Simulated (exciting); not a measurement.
# CsH (Fm-3m) in exciting: single point with PBE

Aim: the single point of CsH with PBE.

All numbers are computed with exciting sodium; they aren't measurements. Logs are shortened: lines on timing, memory, paths and dates and some standing lists are left out, and cuts for length are marked.

## (1) The crystal as given

The structure is cubic, space group Fm-3m (No. 225). The conventional cell has a = 6.376 Å, b = 6.376 Å, c = 6.376 Å, α = 90.00°, β = 90.00°, γ = 90.00°. Cs (site symmetry m-3m) is surrounded by 6 H at 3.19 Å. H (site symmetry m-3m) is surrounded by 6 Cs at 3.19 Å.

## (2) Single point, PBE

input.xml

```xml
<input>
  <title>CsH</title>
  <structure speciespath="./" tshift="false">
    <crystal scale="1">
      <basevect>0.000000000000 6.024446885307 6.024446885307</basevect>
      <basevect>6.024446885307 0.000000000000 6.024446885307</basevect>
      <basevect>6.024446885307 6.024446885307 0.000000000000</basevect>
    </crystal>
    <species speciesfile="Cs.xml" rmt="2.3">
      <atom coord="0.000000000000 0.000000000000 0.000000000000"/>
    </species>
    <species speciesfile="H.xml" rmt="1.1">
      <atom coord="0.500000000000 0.500000000000 0.500000000000"/>
    </species>
  </structure>
  <groundstate do="fromscratch" ngridk="7 7 7" rgkmax="5" gmaxvr="14" lmaxapw="10" lmaxmat="10" lmaxvr="8" xctype="GGA_PBE" stype="Gaussian" swidth="0.00073499" nempty="10" ValenceRelativity="zora" epsengy="1e-05" epspot="1e-05" maxscl="60" tforce="true" outputlevel="normal"/>
</input>
```

Potentials or basis: all-electron LAPW+lo, shipped species files, valence relativity zora.

The run is started by

```bash
$ OMP_NUM_THREADS=1 exciting_smp
```

INFO.OUT:

```text
================================================================================
EXCITING SODIUM started
[... 10 lines left out ...]

 Lattice vectors (cartesian) :
      0.0000000000      6.0244468853      6.0244468853
      6.0244468853      0.0000000000      6.0244468853
      6.0244468853      6.0244468853      0.0000000000

 Reciprocal lattice vectors (cartesian) :
     -0.5214740396      0.5214740396      0.5214740396
      0.5214740396     -0.5214740396      0.5214740396
      0.5214740396      0.5214740396     -0.5214740396

 Unit cell volume                           :     437.3020718549
 Brillouin zone volume                      :       0.5672285347

 Species :    1 (Cs)
     parameters loaded from                 :    Cs.xml
     name                                   :    caesium
     nuclear charge                         :     -55.00000000
     electronic charge                      :      55.00000000
     atomic mass                            :  242271.81440000
     muffin-tin radius                      :       2.30000000
     # of radial points in muffin-tin       :     450

     atomic positions (lattice) :
       1 :   0.00000000  0.00000000  0.00000000

 Species :    2 (H)
     parameters loaded from                 :    H.xml
     name                                   :    hydrogen
     nuclear charge                         :      -1.00000000
     electronic charge                      :       1.00000000
     atomic mass                            :    1837.36222000
     muffin-tin radius                      :       1.10000000
     # of radial points in muffin-tin       :     200

     atomic positions (lattice) :
       1 :   0.50000000  0.50000000  0.50000000

 Total number of atoms per unit cell        :       2

 Spin treatment                             :    spin-unpolarised

 Number of Bravais lattice symmetries       :      48
 Number of crystal symmetries               :      48

 k-point grid                               :       7    7    7
 Total number of k-points                   :      20
 k-point set is reduced with crystal symmetries

 R^MT_min * |G+k|_max (rgkmax)              :       5.00000000
 Species with R^MT_min                      :       2 (H)
 Maximum |G+k| for APW functions            :       4.54545455
 Maximum |G| for potential and density      :      14.00000000

 G-vector grid sizes                        :      40    40    40
 Total number of G-vectors                  :   20179

 Maximum angular momentum used for
     APW functions                          :      10
     computing H and O matrix elements      :      10
     potential and density                  :       8
     inner part of muffin-tin               :       2

 Total nuclear charge                       :     -56.00000000
 Total electronic charge                    :      56.00000000
 Total core charge                          :      36.00000000
 Total valence charge                       :      20.00000000

 Number of empty states                     :      10
 Total number of valence states             :      21

 Maximum Hamiltonian size                   :     718
 Maximum number of plane-waves              :     702
 Total number of local-orbitals             :      16

 Exchange-correlation type                  :      20
     Perdew-Burke-Ernzerhof, Phys. Rev. Lett. 77, 3865 (1996)
     Generalised gradient approximation (GGA)

 Smearing scheme                            :    Gaussian
 Smearing width                             :       0.00073499

 Using multisecant Broyden potential mixing
[... 16 lines left out ...]
+ SCF iteration number :    1                                                  +
++++++++++++++++++++++++++++++++++++++++++++++++++++++++++++++++++++++++++++++++
 Total energy                               :     -7787.04991512
 _______________________________________________________________
 Fermi energy                               :         0.09188899
 Kinetic energy                             :      8299.20890777
 Coulomb energy                             :    -15893.16591431
 Exchange energy                            :      -190.10380576
 Correlation energy                         :        -2.98910282

 DOS at Fermi energy (states/Ha/cell)       :         0.00000000

 Electron charges :
     core                                   :        36.00000000
     core leakage                           :         0.00034473
     valence                                :        20.00000000
     interstitial                           :         3.77053055
     charge in muffin-tin spheres :
                  atom     1    Cs          :        51.59533749
                  atom     2     H          :         0.63413195
     total charge in muffin-tins            :        52.22946945
     total charge                           :        56.00000000

 Estimated fundamental gap                  :         0.15867360
        valence-band maximum at    4      0.4286  0.0000  0.0000
     conduction-band minimum at    4      0.4286  0.0000  0.0000

++++++++++++++++++++++++++++++++++++++++++++++++++++++++++++++++++++++++++++++++
+ SCF iteration number :    2                                                  +
++++++++++++++++++++++++++++++++++++++++++++++++++++++++++++++++++++++++++++++++
 Total energy                               :     -7789.48289298
 _______________________________________________________________
 Fermi energy                               :         0.11202976
 Kinetic energy                             :      8297.31550527
 Coulomb energy                             :    -15893.69278489
 Exchange energy                            :      -190.11364960
 Correlation energy                         :        -2.99196375

 DOS at Fermi energy (states/Ha/cell)       :         0.00000000

 Electron charges :
     core                                   :        36.00000000
     core leakage                           :         0.00034228
     valence                                :        20.00000000
     interstitial                           :         3.78144074
     charge in muffin-tin spheres :
                  atom     1    Cs          :        51.64956443
                  atom     2     H          :         0.56899483
     total charge in muffin-tins            :        52.21855926
     total charge                           :        56.00000000
[... 604 lines left out ...]
++++++++++++++++++++++++++++++++++++++++++++++++++++++++++++++++++++++++++++++++
+ SCF iteration number :   21                                                  +
++++++++++++++++++++++++++++++++++++++++++++++++++++++++++++++++++++++++++++++++
 Total energy                               :     -7790.89361772
 _______________________________________________________________
 Fermi energy                               :         0.14144471
 Kinetic energy                             :      8295.88341935
 Coulomb energy                             :    -15893.68146451
 Exchange energy                            :      -190.09965694
 Correlation energy                         :        -2.99591561

 DOS at Fermi energy (states/Ha/cell)       :         0.00000000

 Electron charges :
     core                                   :        36.00000000
     core leakage                           :         0.00034235
     valence                                :        20.00000000
     interstitial                           :         3.81501716
     charge in muffin-tin spheres :
                  atom     1    Cs          :        51.70528853
                  atom     2     H          :         0.47969430
     total charge in muffin-tins            :        52.18498284
     total charge                           :        56.00000000

 Estimated fundamental gap                  :         0.09484342
        valence-band maximum at    4      0.4286  0.0000  0.0000
     conduction-band minimum at    4      0.4286  0.0000  0.0000

 RMS change in effective potential (target) :  0.240844E-06  ( 0.100000E-04)
 Absolute change in total energy   (target) :  0.243458E-05  ( 0.100000E-04)
 Charge distance                   (target) :  0.106449E-08  ( 0.100000E-04)
 Abs. change in max-nonIBS-force   (target) :   0.00000      ( 0.500000E-04)

++++++++++++++++++++++++++++++++++++++++++++++++++++++++++++++++++++++++++++++++
| Convergency criteria checked for the last 2 iterations                       +
| Convergence targets achieved. Performing final SCF iteration                 +
++++++++++++++++++++++++++++++++++++++++++++++++++++++++++++++++++++++++++++++++
 Total energy                               :     -7790.89361761
 _______________________________________________________________
 Fermi energy                               :         0.14144471
 Kinetic energy                             :      8295.88341943
 Coulomb energy                             :    -15893.68146448
 Exchange energy                            :      -190.09965694
 Correlation energy                         :        -2.99591561

 DOS at Fermi energy (states/Ha/cell)       :         0.00000000

 Electron charges :
     core                                   :        36.00000000
     core leakage                           :         0.00034235
     valence                                :        20.00000000
     interstitial                           :         3.81501717
     charge in muffin-tin spheres :
                  atom     1    Cs          :        51.70528853
                  atom     2     H          :         0.47969430
     total charge in muffin-tins            :        52.18498283
     total charge                           :        56.00000000

 Estimated fundamental gap                  :         0.09484342
        valence-band maximum at    4      0.4286  0.0000  0.0000
     conduction-band minimum at    4      0.4286  0.0000  0.0000

++++++++++++++++++++++++++++++++++++++++++++++++++++++++++++++++++++++++++++++++
+ Self-consistent loop stopped                                                 +
++++++++++++++++++++++++++++++++++++++++++++++++++++++++++++++++++++++++++++++++
 STATE.OUT is written

--------------------------------------------------------------------------------
- Writing atomic positions and forces                                          -
--------------------------------------------------------------------------------

 Atomic positions (lattice) :
 atom     1  Cs  :     0.00000000    0.00000000    0.00000000
 atom     2   H  :     0.50000000    0.50000000    0.50000000

 Total atomic forces including IBS (cartesian) :
 atom     1  Cs  :    -0.00000000    0.00000000    0.00000000
 atom     2   H  :     0.00000000   -0.00000000    0.00000000

 Atomic force components including IBS (cartesian) :
 atom     1  Cs  :    -0.00000000    0.00000000   -0.00000000   HF force
                 :    -0.00000000   -0.00000000   -0.00000000   core correction
                 :     0.00000000    0.00000000   -0.00000000   IBS correction
 atom     2   H  :     0.00000000   -0.00000000    0.00000000   HF force
                 :     0.00000000    0.00000000    0.00000000   core correction
                 :    -0.00000000   -0.00000000    0.00000000   IBS correction

********************************************************************************
[... 7 lines left out ...]
| EXCITING SODIUM stopped                                                      =
================================================================================
```

It took 4.1 min on 1 thread of Arm Neoverse V2, shared host; peak memory 0.16 GiB.

Results:

| Item | Value |
| --- | --- |
| Free energy | -212001.0154 eV |
| Band gap on the k mesh | 2.58 eV, direct |
| All electrons inside the program's atomic spheres | Cs 51.71; H 0.48 (radii Cs 2.3, H 1.1 bohr) |

Caveat: this treatment of relativity tilts energy against volume in heavier elements, by up to 2 % in the volume; spin-orbit coupling is left out, which moves the levels of the heavy elements; an odd mesh through Γ misses points on the zone boundary, where band edges often lie.
